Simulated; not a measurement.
# Where the states of CaCN₂ lie

```
Ca C N
1.0
     1.85041    1.06834    4.90481
    -1.85041    1.06834    4.90481
     0.00000   -2.13667    4.90481
Ca C N
1 1 2
Direct
  0.00000 0.00000 0.00000
  0.50000 0.50000 0.50000
  0.41500 0.41500 0.41500
  0.58500 0.58500 0.58500
```

The geometry is COD entry 1539973, unchecked; take it as a test cell.

All numbers below come from DFT, PBE, all-electron LAPW, scalar-relativistic.

Numerical set-up: a Γ-centred 10×10×10 k mesh, Fermi–Dirac smearing of 0.01 eV, basis error target 1 meV/atom, no spin polarisation.

States per eV and cell, averaged over 0.6 eV, from -6.4 to 4.2 eV, with energies (bin centres) from the valence-band top; empty bins are left out. The partial columns, the largest 5 alone, are projections on Löwdin-orthogonalised atomic shells (those that the program's projection atoms carry: the occupied ones and, for some elements, an empty d or f shell; other empty shells have no column), summed over atoms of an element. Weights on diffuse s and p shells depend on that basis and aren't pure angular character.

| E (eV) | total | N 2p | C 2p | N 2s | Ca 4s | C 2s |
| --- | --- | --- | --- | --- | --- | --- |
| -6.2 | 0.52 | 0.27 | 0.00 | 0.11 | 0.07 | 0.05 |
| -5.6 | 2.74 | 1.46 | 0.06 | 0.82 | 0.13 | 0.19 |
| -5.0 | 2.55 | 1.34 | 0.90 | 0.16 | 0.07 | 0.01 |
| -4.4 | 4.71 | 2.72 | 1.42 | 0.40 | 0.04 | 0.01 |
| -3.8 | 2.81 | 1.64 | 0.86 | 0.24 | 0.01 | 0.00 |
| -3.2 | 0.01 | 0.00 | 0.00 | 0.00 | 0.00 | 0.00 |
| -1.4 | 1.35 | 1.22 | 0.00 | 0.02 | 0.05 | 0.00 |
| -0.8 | 4.64 | 4.38 | 0.01 | 0.02 | 0.02 | 0.00 |
| -0.2 | 0.68 | 0.66 | 0.00 | 0.00 | 0.00 | 0.00 |
| 4.0 | 0.45 | 0.05 | 0.07 | 0.02 | 0.07 | 0.00 |

(1) Which of the resolved shells contributes most in the top eV of the valence band?

## Answers

(1) N 2p, with 95 % of all states there; Ca 3p follows with 1 %.

Run time: the run behind this (4 atoms in its input) needed 6.6 min of wall time on one thread (processor not recorded). The program was a development build.
